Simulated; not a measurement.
CsCuO (started from an entry of an open crystallographic database) at its r2SCAN geometry, run in a plane-wave code at 4 levels of theory. Non-magnetic throughout; all numbers are computed.

The LDA input:
```yaml
crystal:
  lattice:
    - [4.9893138422, 0.0, 0.0]
    - [0.0, 5.2661153864, 2.9810057035]
    - [0.0, -5.2661153864, 2.9810057035]
  atoms:
    - { symbol: Cs, position: [0.25, 0.3152603023, 0.6894056789] }
    - { symbol: Cs, position: [0.75, 0.6894056789, 0.3152603023] }
    - { symbol: Cu, position: [0.0, 0.0023333788, 0.0023333788] }
    - { symbol: Cu, position: [0.5, 0.0023333788, 0.0023333788] }
    - { symbol: O, position: [0.25, 0.8771443436, 0.1275229177] }
    - { symbol: O, position: [0.75, 0.1275229177, 0.8771443436] }
kpoints:
  mp_grid: { grid: [6, 6, 6] }
  band_path:
    path:
      - [0.0, 0.0, 0.0]
      - [0.0, 0.5, -0.5]
      - [0.0, 0.6698903414, -0.3301096586]
      - [0.0, 0.3301096586, 0.3301096586]
      - [-0.5, 0.0, 0.0]
      - [-0.5, 0.3301096586, 0.3301096586]
      - [-0.5, 0.6698903414, -0.3301096586]
      - [-0.5, 0.5, -0.5]
      - [0.0, 0.5, 0.0]
      - [0.0, -0.114583, 0.109375]
      - [0.0, 0.1, -0.1]
    npoints: 1
hamiltonian:
  xc: lda
scf:
  occupations: { method: fixed }
  n_extra_bands: 5
output:
  forces: true
  stress: true
  eigenvalues: true
```

Main results, then, where recorded, the levels near the gap in eV from the Fermi energy (columns number the bands from 0), one row a point of the path (Γ, Y, C₀, Σ₀, Z, A₀, E₀, T, S, (0, -0.115, 0.109), Γ–Y (0.20)):
```
Crystal: 6 atoms, lattice volume = 156.648 Å³
Symmetry: 8 space group operations
Space group: Cmcm (ITA 63)
```
```
Basis set: ecut = 420 eV, 3049 PW (Γ)
k-points: 52 of 216
SCF 1 converged in 8 iterations: F = -25232.488598 eV  dr2 = 3.25e-8
Free energy (F): -25232.488598 eV
Fermi energy:    6.244084 eV
--- Forces (eV/Å), atoms counted from 1 ---
  atom   1  Cs      0.00000    -0.11729      0.00000
  atom   2  Cs      0.00000      0.11729      0.00000
  atom   3  Cu      0.00000      0.00000      0.00000
  atom   4  Cu      0.00000      0.00000      0.00000
  atom   5  O       0.00000      0.44666      0.00000
  atom   6  O       0.00000    -0.44666      0.00000
--- Stress (GPa, compression-positive) ---
       -3.197171       0.000000       0.000000
        0.000000      -3.251236       0.000000
        0.000000       0.000000      -2.204639
  P = ⅓ Tr σ = -2.8843 GPa (-28.843 kbar)
```
```tsv
band_31	band_32	band_33	band_34	band_35	band_36
-1.654	-0.163	0.000	1.083	1.259	2.342
-1.654	-0.241	-0.128	2.119	2.848	3.195
-1.654	-0.426	-0.126	1.601	2.392	2.795
-1.654	-0.426	-0.126	1.601	2.392	2.795
-1.191	-0.867	-0.867	2.307	2.307	2.446
-1.213	-1.023	-1.023	2.302	2.302	3.427
-1.213	-1.023	-1.023	2.302	2.302	3.427
-1.216	-0.838	-0.838	2.672	2.672	3.245
-1.654	-0.448	-0.093	1.287	2.239	2.592
-1.654	-0.172	-0.013	1.022	1.546	2.412
-1.654	-0.170	-0.011	1.022	1.500	2.398
```

With LDA the valence top lies at Γ and the conduction bottom at k = (0, -0.115, 0.109), 1.02 eV higher; the smallest vertical gap, at Γ–Y (0.20 of the way from Γ), is 1.03 eV. Least and direct gap differ so little that the kind isn't settled.

PBE+SOC. Against the first input these blocks differ (the band path and keys that only write files left aside):
```yaml
hamiltonian:
  xc: pbe
scf:
  occupations: { method: fermi_dirac, width: 0.02 }
  n_extra_bands: 10
magnetization:
  noncollinear: true
  spin_orbit: true
```

```
Basis set: ecut = 420 eV, 3049 PW (Γ)
k-points: 52 of 216
SCF 1 converged in 13 iterations: F = -25736.814041 eV  dr2 = 4.98e-8
Free energy (F): -25736.814041 eV
Fermi energy:    7.262133 eV
--- Forces (eV/Å), atoms counted from 1 ---
  atom   1  Cs      0.00000      0.02768      0.00000
  atom   2  Cs      0.00000    -0.02768      0.00000
  atom   3  Cu      0.00000      0.00000      0.00000
  atom   4  Cu      0.00000      0.00000      0.00000
  atom   5  O       0.00000    -0.42511      0.00000
  atom   6  O       0.00000      0.42511      0.00000
--- Stress (GPa, compression-positive) ---
        2.347202       0.000000       0.000000
        0.000000       1.949587       0.000000
        0.000000       0.000000       0.875325
  P = ⅓ Tr σ = 1.7240 GPa (17.240 kbar)
```
```tsv
band_62	band_63	band_64	band_65	band_66	band_67	band_68	band_69	band_70	band_71	band_72	band_73
-2.199	-2.199	-0.765	-0.765	-0.561	-0.561	0.644	0.644	0.727	0.727	1.783	1.783
-2.192	-2.192	-0.838	-0.838	-0.686	-0.686	1.614	1.614	2.374	2.374	2.658	2.658
-2.196	-2.196	-1.012	-1.012	-0.683	-0.683	1.114	1.114	1.819	1.819	2.342	2.342
-2.196	-2.196	-1.012	-1.012	-0.683	-0.683	1.114	1.114	1.819	1.819	2.342	2.342
-1.763	-1.763	-1.452	-1.452	-1.452	-1.452	1.776	1.776	1.776	1.776	1.938	1.938
-1.783	-1.783	-1.592	-1.592	-1.590	-1.590	1.790	1.790	1.796	1.796	2.860	2.860
-1.783	-1.783	-1.592	-1.592	-1.590	-1.590	1.790	1.790	1.796	1.796	2.860	2.860
-1.786	-1.786	-1.422	-1.422	-1.422	-1.422	2.162	2.162	2.162	2.162	2.716	2.716
-2.197	-2.197	-1.033	-1.033	-0.652	-0.652	0.791	0.791	1.685	1.685	2.119	2.119
-2.198	-2.198	-0.773	-0.773	-0.574	-0.574	0.550	0.550	1.043	1.043	1.853	1.853
-2.198	-2.198	-0.771	-0.771	-0.572	-0.572	0.551	0.551	0.997	0.997	1.839	1.839
```

The PBE+SOC gap is indirect, 1.11 eV (Γ to k = (0, -0.115, 0.109)), below the direct gap of 1.12 eV at Γ–Y (0.20 of the way from Γ). Least and direct gap differ so little that the kind isn't settled. The mean pressure at these positions is +1.72 GPa, compression counted positive.

r2SCAN. Against the first input these blocks differ (the band path and keys that only write files left aside):
```yaml
hamiltonian:
  xc: r2scan
```

```
Basis set: ecut = 500 eV, 3963 PW (Γ)
k-points: 52 of 216
SCF 1 converged in 9 iterations: F = -25772.725879 eV  dr2 = 2.54e-8
Free energy (F): -25772.725879 eV
Fermi energy:    6.550304 eV
--- Forces (eV/Å), atoms counted from 1 ---
  atom   1  Cs      0.00000      0.00372      0.00000
  atom   2  Cs      0.00000    -0.00372      0.00000
  atom   3  Cu      0.00000      0.00000      0.00000
  atom   4  Cu      0.00000      0.00000      0.00000
  atom   5  O       0.00000      0.00530      0.00000
  atom   6  O       0.00000    -0.00530      0.00000
--- Stress (GPa, compression-positive) ---
       -0.085055       0.000000       0.000000
        0.000000       0.011019       0.000000
        0.000000       0.000000       0.008029
  P = ⅓ Tr σ = -0.0220 GPa (-0.220 kbar)
```
```tsv
band_31	band_32	band_33	band_34	band_35	band_36
-1.745	-0.290	0.000	1.423	1.440	2.516
-1.744	-0.365	-0.134	2.402	3.142	3.438
-1.744	-0.532	-0.130	1.853	2.611	3.089
-1.744	-0.532	-0.130	1.853	2.611	3.089
-1.281	-0.996	-0.996	2.542	2.542	2.690
-1.303	-1.136	-1.136	2.552	2.552	3.698
-1.303	-1.136	-1.136	2.552	2.552	3.698
-1.304	-0.970	-0.970	2.984	2.984	3.503
-1.744	-0.554	-0.097	1.526	2.442	2.905
-1.745	-0.299	-0.014	1.303	1.789	2.589
-1.745	-0.297	-0.011	1.305	1.742	2.574
```

The r2SCAN gap is indirect, 1.30 eV (Γ to k = (0, -0.115, 0.109)), below the direct gap of 1.32 eV at Γ–Y (0.20 of the way from Γ). Least and direct gap differ so little that the kind isn't settled. The mean stress is close to zero (-0.02 GPa).

**Question.** In the first input these blocks are replaced (the band path and keys that only write files left aside):
```yaml
kpoints:
  mp_grid: { grid: [4, 4, 4] }
hamiltonian:
  xc: hse06
```
What comes out?

**Answer.**
```
Basis set: ecut = 420 eV, 3049 PW (Γ)
k-points: 21 of 64
SCF 1 stopped early in 5 iterations: F = -25727.567376 eV  dr2 = 5.02e-6
Exchange kernel: α = 0.2500, screened, ω = 0.2079 Å⁻¹, Wigner–Seitz truncation, v(0) = 1046.2411 eV·Å³, q-mesh 4×4×4
SCF 2 stopped early in 9 iterations: F = -25734.996009 eV  dr2 = 5.66e-6
hybrid outer 1: dexx = +3.722e-2 eV, tail = 1.81e-4 eV
SCF 3 converged in 5 iterations: F = -25734.995995 eV  dr2 = 2.04e-9
hybrid outer 2: dexx = +2.053e-6 eV, tail = 1.19e-7 eV, Δε = 6.77e-3 eV, ΔF = 1.57e-2 eV/Å
SCF 4 converged in 2 iterations: F = -25734.995995 eV  dr2 = 2.17e-9
hybrid outer 3: dexx = +2.868e-9 eV, tail = 6.63e-9 eV, Δε = 1.66e-4 eV, ΔF = 5.07e-5 eV/Å
Free energy (F): -25734.995995 eV
Fermi energy:    5.833591 eV
--- Forces (eV/Å), atoms counted from 1 ---
  atom   1  Cs      0.00000    -0.01774      0.00000
  atom   2  Cs      0.00000      0.01774      0.00000
  atom   3  Cu      0.00000      0.00000      0.00000
  atom   4  Cu      0.00000      0.00000      0.00000
  atom   5  O       0.00000    -0.07468      0.00000
  atom   6  O       0.00000      0.07468      0.00000
--- Stress (GPa, compression-positive) ---
        1.489265       0.000000       0.000000
        0.000000       0.626930       0.000000
        0.000000       0.000000       0.209572
  P = ⅓ Tr σ = 0.7753 GPa (7.753 kbar)
```
```tsv
band_31	band_32	band_33	band_34	band_35	band_36
-2.218	-0.517	0.000	2.390	2.403	3.538
-2.009	-0.622	-0.186	3.376	4.108	4.503
-2.098	-0.839	-0.177	2.788	3.640	4.044
-2.098	-0.839	-0.177	2.788	3.640	4.044
-1.557	-1.305	-1.305	3.491	3.491	3.734
-1.593	-1.500	-1.500	3.483	3.483	4.930
-1.593	-1.500	-1.500	3.483	3.483	4.930
-1.575	-1.270	-1.270	4.027	4.027	4.491
-2.150	-0.867	-0.133	2.442	3.468	3.907
-2.191	-0.529	-0.020	2.254	2.781	3.613
-2.196	-0.527	-0.016	2.256	2.730	3.598
```
HSE06 gives an indirect gap of 2.25 eV, from Γ to k = (0, -0.115, 0.109); the least direct gap is 2.27 eV at Γ–Y (0.20 of the way from Γ). Least and direct gap differ so little that the kind isn't settled. The mean pressure at these positions is +0.8 GPa, compression counted positive. (The program warns that its thresholds are loose for a hybrid's stress.)

The hybrids run on coarser meshes, which limits their stresses and small splittings of levels.

Totals of different functionals, or with and without spin-orbit coupling, can't be compared.

Only the levels marked +SOC include spin-orbit coupling.

The meshes of the hybrids are coarse, so their gaps aren't converged to the digits shown.

Timing: 7 timed runs behind this (inputs of 6 atoms) took 7.2 to 79 s of wall time each (median 32 s), on 2 threads of AMD EPYC 7R13 (Zen 3), plus one NVIDIA H100 GPU for 2 of the runs. Among them: LDA single point, 7.2 s on 2 threads; PBE band structure, 11 s on 2 threads; r2SCAN single point, 16 s on 2 threads; PBE relaxation, 32 s on 2 threads; r2SCAN relaxation, 50 s on 2 threads; HSE06 single point, 79 s on one NVIDIA H100 GPU, with 2 threads. This isn't a like-for-like benchmark. The hosts were shared, and the program was a development build.
